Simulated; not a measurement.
ZnAg: the change of pressure and energy less free atoms with volume per atom

Periodic Kohn-Sham DFT of a crystal at fixed atoms; pressure and stress are positive in compression; the energy is the free energy less that of spherical unpolarised free atoms; site moments are those in the method's own spheres, positive along +z. The results are calculated, by an electronic-structure code.

Cell of the first row (space group Pm-3m, No. 221):
```
CELL_PARAMETERS angstrom
3.09210 0.00000 0.00000
0.00000 3.09210 0.00000
0.00000 0.00000 3.09210
ATOMIC_POSITIONS crystal
Zn 0.50000 0.50000 0.50000
Ag 0.00000 0.00000 0.00000
```

Settings of every row: method all-electron LAPW; functional PBE; relativity scalar; k mesh 12x12x12; filling fermi-dirac; smearing width 0.03 eV; basis error target 0.25 meV/atom; nucleus gaussian.

Atom start moment: 0 on all atoms.

```csv
row,volume per atom (Å³),pressure (GPa),energy less free atoms (eV/atom)
1,14.782,10.349,-1.9198
2,15.246,6.195,-1.9436
3,15.717,2.686,-1.9565
4,16.189,?,?
5,16.66,-2.617,-1.9557
```

Question: what pressure and energy less free atoms should row 4 give?

Worked fit of pressure. Take u = (V_r/V)^(2/3) − 1 with V_r = 15.482 Å³ an atom, which is twice the finite (Eulerian) strain; such expansions in the strain, on which the Birch-Murnaghan equation of state is built, carry the rest volume and the bulk modulus. The shown rows have u = 0.03133, 0.01029, -0.00999, -0.04771. Least squares give pressure = 4.3565 + 173.346 × u + 570.09 × u² GPa; a straight line predicts inner rows, each left out in turn, worse (root mean square 0.56 against 0.011 GPa). The rows lie off it by 0.002, -0.006, 0.004, -0.001 (root mean square 0.0038 GPa). The pressure vanishes at u = -0.0276, or V = 16.15 Å³ an atom, and there the bulk modulus at fixed shape and fractions is B = −V dP/dV = (2/3)(1 + u) dP/du = 91.9 GPa. The withheld row has u = -0.02933, so the fit gives 4.3565 + 173.346 × (-0.02933) + 570.09 × (-0.02933)² = -0.237 GPa.

The calculation gave -0.219 GPa. The fit lies 0.018 GPa (8.2 % of the value, 0.14 % of the column's range) below it; its largest miss of a shown row is 0.006 GPa.

Worked fit of energy less free atoms. Take u = (V_r/V)^(2/3) − 1 with V_r = 15.482 Å³ an atom, which is twice the finite (Eulerian) strain; such expansions in the strain, on which the Birch-Murnaghan equation of state is built, carry the rest volume and the bulk modulus. The shown rows have u = 0.03133, 0.01029, -0.00999, -0.04771. Least squares give energy less free atoms = −1.95132 + 0.6428 × u + 11.556 × u² eV/atom; a straight line predicts inner rows, each left out in turn, worse (root mean square 0.011 against 0.00023 eV/atom). The rows lie off it by 0.0000, -0.0001, 0.0001, 0.0000. Its lowest point lies at u = -0.0278, or V = 16.15 Å³ an atom, and the curvature there gives the bulk modulus at fixed shape and fractions, B = (4/9)(1 + u)² E″(u)/V = 96.3 GPa. The withheld row has u = -0.02933, so the fit gives −1.95132 + 0.6428 × (-0.02933) + 11.556 × (-0.02933)² = -1.9602 eV/atom.

The calculation gave -1.96 eV/atom. The fit lies 0.0002 eV/atom (0.5 % of the column's range) below it; its largest miss of a shown row is 0.0001 eV/atom.

Cost: 5 timed runs behind this (inputs of 2 atoms) took 12 to 16 s of wall time each (median 14 s), on one thread (processor not recorded). The program was a development build.
